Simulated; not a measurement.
# SiC: a relaxation

This session takes SiC and sets out to find the bulk's equilibrium cell.

The COD entry's cell or inner coordinates are ideal or old and differ from later refinements, so a difference from it is no clean test against experiment.

Computed with an electronic-structure code (DFT PBE+D3(BJ), scalar-relativistic, plane waves, PAW, unless a step's input says otherwise).

1 further run of the same task is left out (set aside as unsound or not needed).

**The experiment to reproduce.**

From “On-Demand CMOS-Compatible Fabrication of Ultrathin Self-Aligned SiC Nanowire Arrays”, 2018, pmc:6267454, for a powder of SiC: lattice constant a 4.3589 Å.

How close the calculation comes is told below.

### 1 The starting structure

The structure is cubic, space group F-43m (No. 216). Conventional cell: a = 4.348 Å, b = 4.348 Å, c = 4.348 Å, α = 90.00°, β = 90.00°, γ = 90.00°. Around Si (site symmetry -43m) lie 4 C at 1.88 Å. C (site symmetry -43m) is surrounded by 4 Si at 1.88 Å.

Structure file:

```
Si C
1.0
     0.00000    2.17400    2.17400
     2.17400    0.00000    2.17400
     2.17400    2.17400    0.00000
Si C
1 1
Direct
  0.00000 0.00000 0.00000
  0.75000 0.75000 0.75000
```

Source of the structure: the Crystallography Open Database.

### 2 Probe: one point at the start

File input.yaml:

```yaml
crystal:
  lattice:
    - [0.0, 2.174, 2.174]
    - [2.174, 0.0, 2.174]
    - [2.174, 2.174, 0.0]
  atoms:
    - { symbol: Si, position: [0.0, 0.0, 0.0] }
    - { symbol: C, position: [0.75, 0.75, 0.75] }
basis:
  ecutwfc: 420
kpoints:
  mp_grid: { grid: [8, 8, 8] }
hamiltonian:
  xc: pbe
  dispersion: d3bj
scf:
  occupations: { method: gaussian, width: 0.1 }
output:
  forces: true
  stress: true
  eigenvalues: true
```

Started as:

```console
$ dft run input.yaml --threads 2 --pin off --max-ram 5120MiB --backend cpu --events-out ev --progress --plain --runs-dir out
```

Log, shortened:

```text
Warning: RAYON_NUM_THREADS=2 ignored (pool sized by the plan → 2); use --threads N
[...]
Pseudopotentials: kind: paw
Pseudopotential: Si, paw, valence charge 4, recommended cutoff 420 eV (normal), Si.paw
Pseudopotential: C, paw, valence charge 4, recommended cutoff 420 eV (normal), C.paw
Functional definition: PBE
[...]
Crystal: 2 atoms, lattice volume = 20.550 Å³
Basis set: ecut = 420 eV, 411 PW (Γ), exchange–correlation on 48×48×48 points (8 copies of the dense FFT grid, shifted against one another)
Bands: 8, of which v1, the nominal top of the filled ones, is band 4 counted from 1 (3 counted from 0)
Symmetry: 24 space group operations
Space group: F-43m (ITA 216), of the structure as read, at distance tolerance 2.7e-5 Å
k-points: 29 of 512 (time reversal used)
[...]
SCF iter   1: F=—  HF=-887.758754 eV  |F-HF|=—  |Δ(HF+E_count)|=         —  Δρ=2.14e-3  dr2=9.34e-4  ethr=1.77e-3  ⟨swp⟩=5.4  Hψ=1872  notcnv=0
[...]
SCF iter   6: F=-887.758780 eV  HF=-887.758780 eV  |F-HF|=4.27e-11  |Δ(HF+E_count)|=   2.07e-9  Δρ=4.41e-7  dr2=2.38e-11  ethr=1.37e-11  ⟨swp⟩=1.6  Hψ=702  notcnv=0
[...]
SCF converged after 6 iterations
Free energy (F): -887.758780 eV
[...]
E sigma→0 (E₀):  -887.758780 eV
Fermi energy:    10.243769 eV
[...]
--- Forces (eV/Å), atoms counted from 1 ---
  atom   1  Si    -0.00000000     0.00000000     0.00000000
  atom   2  C      0.00000000    -0.00000000    -0.00000000
[...]
--- Stress (GPa, compression-positive) ---
        0.112185       0.000000      -0.000000
       -0.000000       0.112185       0.000000
       -0.000000       0.000000       0.112185
  P = ⅓ Tr σ = 0.1122 GPa (1.122 kbar)
--- Band table (eV; the first three rows and the last of 29) ---
  k-point 0: bands = ["-5.8910", "9.5675", "9.5675", "9.5675", "15.8615", "16.9244", "16.9244", "16.9244"]
[...]
```

Wall time 0.52 s (2 threads of Arm Neoverse V1, shared host); peak memory 0.24 GiB.

From the probe: pressure 0.1 GPa, largest force 0.00 eV/Å, gap on this mesh 1.35 eV. The gap decides the next run's mesh: 12×12×12 points and a smearing of 0.02 eV.

### 3 Relaxing cell and atoms

Edit input.yaml of step 2 so:

```diff
@@ -11,3 +11,3 @@
 kpoints:
-  mp_grid: { grid: [8, 8, 8] }
+  mp_grid: { grid: [12, 12, 12] }
 hamiltonian:
@@ -16,3 +16,3 @@
 scf:
-  occupations: { method: gaussian, width: 0.1 }
+  occupations: { method: gaussian, width: 0.02 }
 output:
@@ -21 +21,10 @@
   eigenvalues: true
+  write_density: true
+  write_potential: true
+  elf: true
+  volumetric_format: npy
+relax:
+  adjacent_minimum: "off"
+  f_tol: 0.005
+  max_steps: 80
+  cell: { stress_tol: 0.05 }
```

Started as:

```console
$ dft run input.yaml --threads 2 --pin off --max-ram 5120MiB --backend cpu --events-out ev --progress --plain --runs-dir out
```

Log, shortened:

```text
Warning: RAYON_NUM_THREADS=2 ignored (pool sized by the plan → 2); use --threads N
[...]
[... 4 set-up lines as earlier in the session ...]
[...]
Crystal: 2 atoms, lattice volume = 20.550 Å³
Basis set: ecut = 420 eV, 411 PW (Γ), exchange–correlation on 48×48×48 points (8 copies of the dense FFT grid, shifted against one another)
Bands: 8, of which v1, the nominal top of the filled ones, is band 4 counted from 1 (3 counted from 0)
[... 2 set-up lines as earlier in the session ...]
k-points: 72 of 1728 (time reversal used)
[...]
SCF iter   1: F=—  HF=-887.759991 eV  |F-HF|=—  |Δ(HF+E_count)|=         —  Δρ=2.20e-3  dr2=1.00e-3  ethr=1.77e-3  ⟨swp⟩=6.1  Hψ=4873  notcnv=0
[...]
--- Stress (GPa, compression-positive) ---
        0.002215      -0.000000      -0.000000
       -0.000000       0.002215       0.000000
       -0.000000       0.000000       0.002215
  P = ⅓ Tr σ = 0.0022 GPa (0.022 kbar)
--- Band table (eV; the first three rows and the last of 72) ---
  k-point 0: bands = ["-5.8939", "9.5602", "9.5602", "9.5602", "15.8487", "16.9146", "16.9146", "16.9146"]
[...]
--- Relaxed structure (3 steps of the walk, 3 accepted, 1 SCFs on fresh bases) ---
  F+E_penalty+E_count = -887.76006190 eV   max|allowed force component| = 5.551e-17 eV/Å   (the final SCF, on the basis selected at the relaxed cell)
  cell:  # Å, volume = 20.5599 Å³
    - [-3.662298648643707e-35, 2.174353118010383, 2.174353118010383]
    - [2.174353118010383, 1.7467572250270195e-33, 2.174353118010383]
    - [2.174353118010383, 2.174353118010383, 1.171935567565986e-33]
  atoms:
    - { symbol: Si, position: [2.752264479422978e-34, -2.6184578240947864e-34, -2.6968962082526916e-34] }
    - { symbol: C, position: [0.7500000000000001, 0.7500000000000001, 0.7500000000000001] }
```

It took 3.9 s on 2 threads of Arm Neoverse V1, shared host; peak memory 0.28 GiB.

The steps of the relaxation:

```
step  E - E(step 1) (eV/cell)  largest force component (eV/Å)  pressure (GPa)  volume (Å³)
   1                   0.0000                          0.0000            0.11        20.55
   2                   0.0000                          0.0000            0.05        20.56
   3                   0.0000                          0.0000            0.00        20.56
   4                   0.0000                          0.0000            0.00        20.56
```

Step 1 is the start. Step 4 repeats the geometry before it on a plane-wave basis chosen anew for that cell, so its energy need not be comparable with the rows above.

Lengths and angles in the start's conventional setting:

|  | before | after | change |
| --- | --- | --- | --- |
| a (Å) | 4.348 | 4.349 | 0.0 % |
| b (Å) | 4.348 | 4.349 | 0.0 % |
| c (Å) | 4.348 | 4.349 | 0.0 % |
| volume (Å³/atom) | 10.27 | 10.28 | 0.0 % |
| shortest distance (Å) | 1.883 | 1.883 | 0.0 % |
| space group (0.01 Å) | F-43m | F-43m | same |

The run keeps the 24 symmetry operations of the start, so it could not have lowered the symmetry.

The maps below are laid out on this run's own conventional cell (a, b, c = 4.349, 4.349, 4.349 Å).

Density in a lattice plane of the grid's cell (edges 4.35 and 4.35 Å, at 0.000 of the third edge), which holds Si.

Ten even steps from '0' (0.05 e/Å³) to '9' (0.44 e/Å³):
```
124787532100000123578742
457998643210001234689975
779998754321112345789997
778888765443334456788887
556677777665556677777665
334456788887778888765443
112345789997779998754321
001234689975457998643210
000123578742124787532100
000123577530003577532100
000123578742124787532100
001234689975457998643210
112345789997779998754321
334456788887778888765443
556677777665556677777665
778888765443334456788887
779998754321112345789997
457998643210001234689975
124787532100000123578742
003577532100000123577530
```
Columns run along the first of these edges and rows up along the second, over one cell in 24 and 20 even steps from the bottom left corner. Atoms in the plane (fractional): Si at (0.00, 0.00), Si at (0.50, 0.50).

ELF in the same plane.

Ten even steps from '0' (0.02) to '9' (0.72):
```
322456532100000123565422
225788653110001135688752
347999864321112346899974
567999876543234567899976
456788888765456788888765
234567899975557999876543
112346899974347999864321
001135688752225788653110
000123565422322456532100
000012454223632245431000
000123565422322456532100
001135688752225788653110
112346899974347999864321
234567899976567999876543
456788888765456788888765
557999876543234567899975
347999864321112346899974
225788653110001135688752
322456532100000123565422
632245431000000012454223
```
Columns run along the first of these edges and rows up along the second, over one cell in 24 and 20 even steps from the bottom left corner. Atoms in the plane (fractional): Si at (0.00, 0.00), Si at (0.50, 0.50).

Both are smooth fields of the valence electrons: close to the nuclei they are not physical.

The highest ELF values outside the cores: 0.93 on the C–Si line, 0.9 Å from C.

### 4 Outcome

| quantity | value |
| --- | --- |
| bulk: relaxed cell (conventional) | a = 4.349 Å, b = 4.349 Å, c = 4.349 Å, α = 90.00°, β = 90.00°, γ = 90.00° |
| bulk: space group (0.01 Å) | F-43m (No. 216) |
| bulk: volume | 10.28 Å³/atom |

**Reading.** Relaxation left the bulk's volume within 0.5 % of the start. A measured lattice constant a of SiC is 4.3589 Å (powder; quoted in “On-Demand CMOS-Compatible Fabrication of Ultrathin Self-Aligned SiC Nanowire Arrays”, 2018, pmc:6267454); the calculated 4.349 Å misses it by -0.2 %. That is the cell relaxed with PBE+D3(BJ), without thermal expansion or zero-point motion.
